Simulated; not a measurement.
## Na2S: stiffness from a series of strains

```xyz
3
Lattice="0.0000 3.2630 3.2630 3.2630 0.0000 3.2630 3.2630 3.2630 0.0000" Properties=species:S:1:pos:R:3 pbc="T T T"
Na    1.6315    1.6315    1.6315
Na    4.8945    4.8945    4.8945
S     0.0000    0.0000    0.0000
```

Atom numbers follow the list: Na1, Na2, S3.

The cell is COD entry 1011374, as deposited and not checked against the literature; nothing was relaxed.

Theory: DFT, PBEsol, all-electron LAPW, scalar-relativistic.

Numerical set-up: a Γ-centred 8×8×8 k mesh, Fermi–Dirac smearing of 0.02 eV, basis error target 1 meV/atom, no spin polarisation.

The strain is applied along the Cartesian axes of the cell as listed (the other components stay zero). Fractional coordinates are held (clamped ions).

σ is the change of stress from the unstrained cell, whose pressure is -0.32 GPa (positive in compression); in σ tension is positive, so slopes are stress–strain coefficients at that pressure.

Only quantities that a quadratic follows smoothly over the whole series are listed; rougher ones are left out.

```csv
εxx = εyy,σzz (GPa),σxx (GPa)
-0.0200,-0.70,-1.50
-0.0100,-0.33,-0.72
0.0000,0.00,0.00
0.0200,0.52,1.27
```

(1) Fit the series and read off the stiffness at zero strain.

(2) One run, at εxx = εyy = 0.0100, is withheld. Predict its row.

Answers

(1) Least-squares fits y = p0 + p1 x + p2 x² to the rows give σzz (GPa): p1 = 30.5, p2 = -220; σxx (GPa): p1 = 69.2, p2 = -290. So 2 C12 = 31 GPa and C11 + C12 = 69 GPa.

(2) The fits give 0.28, 0.66; the run gave 0.28, 0.66.

Run times: 5 timed runs behind this (inputs of 3 atoms) took 6.4 to 12 s of wall time each (median 11 s), on one thread of Arm Neoverse V2 or Intel Xeon 6975P-C (Granite Rapids). Launch command: `dft run input.yaml --threads 1 --pin off --max-ram 4096MiB --backend cpu --events-out ev --progress --plain --runs-dir out`. The hosts were shared, and the program was a development build.
